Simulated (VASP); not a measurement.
AlPt:

```
Pt Al
1.0
     4.87893    0.00000    0.00000
     0.00000    4.87893    0.00000
     0.00000    0.00000    4.87893
Pt Al
4 4
Cartesian
  4.1224 3.1960 1.6829
  3.1960 1.6829 4.1224
  1.6829 4.1224 3.1960
  0.7565 0.7565 0.7565
  0.7610 1.6785 3.2004
  1.6785 3.2004 0.7610
  3.2004 0.7610 1.6785
  4.1180 4.1180 4.1180
```

The cell is a database's computed one.

| Property | Result |
| --- | --- |
| Program | VASP 6.6.1 |
| Task | relaxation of the volume alone |
| Functional | PBE |
| Potentials or basis | VASP PAW PBE potentials, release 64 (Pt, Al) |
| Cutoff | 600 eV |
| k mesh | 5 × 5 × 5 |
| Occupations | gaussian, width 0.02 eV |
| Spin | no spin polarisation |

At the start: pressure 4.3 GPa; volume 14.52 Å³/atom.

Q: How do energy, volume and symmetry change on relaxing?

A: Over 3 steps the energy falls by 4.3 meV/atom and the volume is 14.84 Å³/atom (+2.3 %); space group P2_13 (No. 198, to 0.05 Å).

The path:
| step | energy change (eV) | largest force (eV/Å) | pressure (GPa) | volume (Å³) |
| --- | --- | --- | --- | --- |
| 1 | 0.0000 | 0.0258 | 4.35 | 116.14 |
| 2 | 0.0446 | 0.0220 | -5.88 | 122.89 |
| 3 | -0.0343 | 0.0087 | -0.03 | 118.75 |

Final structure:
```xyz
8
Lattice="4.9153 0.0000 0.0000 0.0000 4.9153 0.0000 0.0000 0.0000 4.9153" Properties=species:S:1:pos:R:3 pbc="T T T"
Pt    4.1531    3.2198    1.6955
Pt    3.2198    1.6955    4.1531
Pt    1.6955    4.1531    3.2198
Pt    0.7622    0.7622    0.7622
Al    0.7666    1.6910    3.2243
Al    1.6910    3.2243    0.7666
Al    3.2243    0.7666    1.6910
Al    4.1487    4.1487    4.1487
```

Run time: the PBE cell relaxation behind this (8 atoms in its input) took 4.5 min on one MPI rank of AMD EPYC 7571. Command: `mpirun -np 1 vasp_std > vasp.out`. The host was shared with other jobs.
